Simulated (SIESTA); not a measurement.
Crystal: TiSe.

```
CELL_PARAMETERS angstrom
3.55900 0.00000 0.00000
-1.77950 3.08218 0.00000
0.00000 0.00000 6.22000
ATOMIC_POSITIONS crystal
Se 0.66667 0.33333 0.75000
Se 0.33333 0.66667 0.25000
Ti 0.00000 0.00000 0.50000
Ti 0.00000 0.00000 0.00000
```

Program: SIESTA 5.4.2. Alike in all runs: task band structure; potentials or basis PseudoDojo 0.4 standard (PBE files), DZP (energy shift 0.003 Ry; two zetas on semicore shells); no spin polarisation; cell as given; k mesh 9 × 9 × 5; smearing fermi-dirac 0.05 eV; grid cutoff 800 Ry; energy shift 0.003 Ry. Hardware: 1 thread of Arm Neoverse V2, on a shared host.

Order these runs on this cell by their wall time, lowest first.
A. level PBE+U; U Ti d U = 4 eV
B. level PBE+U; U Ti d U = 2 eV
C. level PBE

C (87 s), B (330 s), A (720 s).

Caveats: U without spin polarisation on a metal has little footing (some runs).
